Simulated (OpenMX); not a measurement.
# Li (Fm-3m) in OpenMX: reference runs

Aim: a first look at Li with PBE, on the cell as given and on a disturbed one.

Everything below comes from runs of OpenMX 3.8.5. Logs are shortened: lines on timing, memory, paths and dates and some standing lists are left out, and cuts for length are marked.

### 1 The structure

It takes space group Fm-3m (No. 225, cubic). The conventional cell has a = 4.404 Å, b = 4.404 Å, c = 4.404 Å, α = 90.00°, β = 90.00°, γ = 90.00°. Around Li (site symmetry m-3m) lie 12 Li at 3.11 Å.

This isn't the form of Li at room conditions, which is bcc.

### 2 Single point, PBE

Input file Li.dat:

```
System.CurrrentDirectory             ./
System.Name                          Li
DATA.PATH                            ./DFT_DATA13
level.of.stdout                      1
level.of.fileout                     1
Species.Number                       1
<Definition.of.Atomic.Species
  Li  Li8.0-s3p2             Li_PBE13
Definition.of.Atomic.Species>

Atoms.Number                         1
Atoms.SpeciesAndCoordinates.Unit     FRAC
<Atoms.SpeciesAndCoordinates
    1  Li    0.0000000000    0.0000000000    0.0000000000   1.500  1.500
Atoms.SpeciesAndCoordinates>

Atoms.UnitVectors.Unit               Ang
<Atoms.UnitVectors
     0.0000000000    2.2020000000    2.2020000000
     2.2020000000    0.0000000000    2.2020000000
     2.2020000000    2.2020000000    0.0000000000
Atoms.UnitVectors>

scf.XcType                           GGA-PBE
scf.SpinPolarization                 off
scf.ElectronicTemperature            580.226
scf.energycutoff                     260.0
scf.maxIter                          100
scf.EigenvalueSolver                 band
scf.Kgrid                            11 11 11
scf.Mixing.Type                      rmm-diisk
scf.Init.Mixing.Weight               0.05
scf.Min.Mixing.Weight                0.001
scf.Max.Mixing.Weight                0.3
scf.Mixing.History                   25
scf.Mixing.StartPulay                8
scf.criterion                        1.0e-8
scf.stress.tensor                    on
MD.Type                              nomd
```

Potentials or basis: OpenMX 2013 PBE set, Li8.0-s3p2, grid cutoff 260 Ry.

On the command line:

```sh
$ openmx Li.dat -nt 1 > Li.std
```

Li.out:

```text
Required cutoff energy (Ryd) for 3D-grids = 260.0000
      Used cutoff energy (Ryd) for 3D-grids = 267.1829, 267.1829, 267.1829
  Num. of grids of a-, b-, and c-axes = 25, 25, 25

  Num.Grid1.    25
  Num.Grid2.    25
  Num.Grid3.    25

  Cell_Volume =    144.104799960923 (Bohr^3)
  GridVol     =      0.009222707197 (Bohr^3)
  Cell vectors (bohr) of the grid cell (gtv)
    gtv_a =  0.000000000000,  0.166447065074,  0.166447065074
    gtv_b =  0.166447065074,  0.000000000000,  0.166447065074
    gtv_c =  0.166447065074,  0.166447065074,  0.000000000000
    |gtv_a| =  0.235391696845
    |gtv_b| =  0.235391696845
    |gtv_c| =  0.235391696845

***********************************************************

***********************************************************
                  SCF history at MD= 1
***********************************************************

   SCF=   1  NormRD=  1.000000000000  Uele= -4.012848766555
   SCF=   2  NormRD=  0.034108195142  Uele= -4.013722983373
   SCF=   3  NormRD=  0.032173195074  Uele= -4.014510396803
   SCF=   4  NormRD=  0.021270455596  Uele= -4.018978408247
   SCF=   5  NormRD=  0.014106575646  Uele= -4.022029834614
   SCF=   6  NormRD=  0.009392018866  Uele= -4.024116828676
   SCF=   7  NormRD=  0.006282686072  Uele= -4.025546234110
   SCF=   8  NormRD=  0.004226099539  Uele= -4.026526622053
   SCF=   9  NormRD=  0.000285620420  Uele= -4.028634426534
   SCF=  10  NormRD=  0.000001495134  Uele= -4.028698189795
   SCF=  11  NormRD=  0.000000043089  Uele= -4.028697972607
   SCF=  12  NormRD=  0.000000000609  Uele= -4.028697980343

***********************************************************
        Total energy (Hartree) at MD = 1
***********************************************************

  Uele.         -4.028697980343

  Ukin.          6.947133334179
  UH0.         -56.185875456876
  UH1.           0.000051340526
  Una.          -2.486271543936
  Unl.          -6.112737306203
  Uxc0.         -0.918127847064
  Uxc1.         -0.918127847064
  Ucore.        52.182307060312
  Uhub.          0.000000000000
  Ucs.           0.000000000000
  Uzs.           0.000000000000
  Uzo.           0.000000000000
  Uef.           0.000000000000
  UvdW           0.000000000000
  Utot.         -7.491648266124

  Note:
[... 19 lines left out ...]
  (see also PRB 72, 045121(2005) for the energy contributions)

  Chemical potential (Hartree)      -0.181600596976

***********************************************************
           Eigenvalues (Hartree) of SCF KS-eq.
***********************************************************

   Chemical Potential (Hatree) =  -0.18160059697625
   Number of States            =   2.99999999999992
   Eigenvalues
              Up-spin           Down-spin

   kloop=0
   k1=  -0.45454 k2=  -0.45455 k3=  -0.45454

    1   -1.89737071660240  -1.89737071660240
    2   -0.19220918967569  -0.19220918967569
    3   -0.06874817580775  -0.06874817580775
    4    0.26626700255491   0.26626700255491
    5    0.26626753266355   0.26626753266355
    6    0.82152077197204   0.82152077197204
    7    1.46656502006793   1.46656502006793
    8    1.46656665392830   1.46656665392830
    9    3.07026379722304   3.07026379722304

   kloop=1
   k1=  -0.45454 k2=  -0.45455 k3=  -0.36363

    1   -1.89743440260744  -1.89743440260744
    2   -0.19768694656249  -0.19768694656249
    3   -0.04941695808950  -0.04941695808950
    4    0.23806595400719   0.23806595400719
    5    0.25636903772311   0.25636903772311
    6    0.77913338733537   0.77913338733537
    7    1.32840517520376   1.32840517520376
    8    1.44379984341782   1.44379984341782
    9    2.86688440808399   2.86688440808399

   [... 663 further k-points ...]

   kloop=665
   k1=   0.00000 k2=  -0.00000 k3=   0.00000

    1   -1.89804025331800  -1.89804025331800
    2   -0.31307014086644  -0.31307014086644
    3    0.32399170096062   0.32399170096062
    4    0.32771863589682   0.32771863589682
    5    0.32771864824026   0.32771864824026
    6    1.22173968561946   1.22173968561946
    7    1.22364733877519   1.22364733877519
    8    1.22364737895026   1.22364737895026
    9    1.88443822507356   1.88443822507356

***********************************************************
                   Mulliken populations
***********************************************************

  Total spin moment (muB)   0.000000000

                    Up spin      Down spin     Sum           Diff
      1   Li      1.500000000  1.500000000   3.000000000   0.000000000

 Sum of MulP: up   =     1.50000 down          =     1.50000
              total=     3.00000 ideal(neutral)=     3.00000

  Decomposed Mulliken populations

    1   Li          Up spin      Down spin     Sum           Diff
            multiple
  s           0    0.999864623  0.999864623   1.999729245   0.000000000
   sum over m      0.999864623  0.999864623   1.999729245   0.000000000
  s           1    0.275135404  0.275135404   0.550270809   0.000000000
   sum over m      0.275135404  0.275135404   0.550270809   0.000000000
  s           2   -0.015104854 -0.015104854  -0.030209709   0.000000000
   sum over m     -0.015104854 -0.015104854  -0.030209709   0.000000000
   sum over m+mul  1.259895173  1.259895173   2.519790345   0.000000000
  px          0    0.095822440  0.095822440   0.191644881   0.000000000
  py          0    0.095822118  0.095822118   0.191644237   0.000000000
  pz          0    0.095821521  0.095821521   0.191643042   0.000000000
   sum over m      0.287466080  0.287466080   0.574932160   0.000000000
  px          1   -0.015787129 -0.015787129  -0.031574259   0.000000000
  py          1   -0.015787085 -0.015787085  -0.031574170   0.000000000
  pz          1   -0.015787038 -0.015787038  -0.031574077   0.000000000
   sum over m     -0.047361253 -0.047361253  -0.094722505   0.000000000
   sum over m+mul  0.240104827  0.240104827   0.480209655   0.000000000

***********************************************************
       xyz-coordinates (Ang) and forces (Hartree/Bohr)
***********************************************************

<coordinates.forces
  1
    1    Li     0.00000   0.00000   0.00000   0.000000000000  0.000000000000  0.000000000000
coordinates.forces>

***********************************************************
       Fractional coordinates of the final structure
***********************************************************

     1     Li     0.00000000000000   0.00000000000000   0.00000000000000
```

Wall time 14 s (1 thread of Arm Neoverse V2, shared host); peak memory 0.27 GiB.

Results:

- Free energy: -203.8639 eV
- Pressure: -0.7 GPa
- Band gap on the k mesh: none (metal or under the smearing width)

Caveat: the basis of atomic orbitals isn't converged, which shifts pressures, moduli and gaps.

### 3 Single point, PBE (cell strained at random at fixed volume)

Li.dat: that of step 2 with these lines changed.

```diff
@@ -4,3 +4,3 @@
 level.of.stdout                      1
-level.of.fileout                     1
+level.of.fileout                     0
 Species.Number                       1
@@ -13,3 +13,3 @@
 <Atoms.SpeciesAndCoordinates
-    1  Li    0.0000000000    0.0000000000    0.0000000000   1.500  1.500
+    1  Li   -0.0023980000    0.0053010000    0.0029690000   1.500  1.500
 Atoms.SpeciesAndCoordinates>
@@ -18,5 +18,5 @@
 <Atoms.UnitVectors
-     0.0000000000    2.2020000000    2.2020000000
-     2.2020000000    0.0000000000    2.2020000000
-     2.2020000000    2.2020000000    0.0000000000
+    -0.0293910000    2.1895430000    2.1679420000
+     2.2441730000   -0.0795680000    2.2181200000
+     2.1523320000    2.1478800000    0.0122730000
 Atoms.UnitVectors>
```

Potentials or basis: OpenMX 2013 PBE set, Li8.0-s3p2, grid cutoff 260 Ry.

On the command line:

```sh
$ openmx Li.dat -nt 1 > Li.std
```

Wall time 13 s (1 thread of Arm Neoverse V2, shared host); peak memory 0.22 GiB.

The run converged. Its results:

```
Free energy            : -203.8608 eV
Pressure               : -0.7 GPa
Band gap on the k mesh : none (metal or under the smearing width)
```

Caveat: the basis of atomic orbitals isn't converged, which shifts pressures, moduli and gaps.
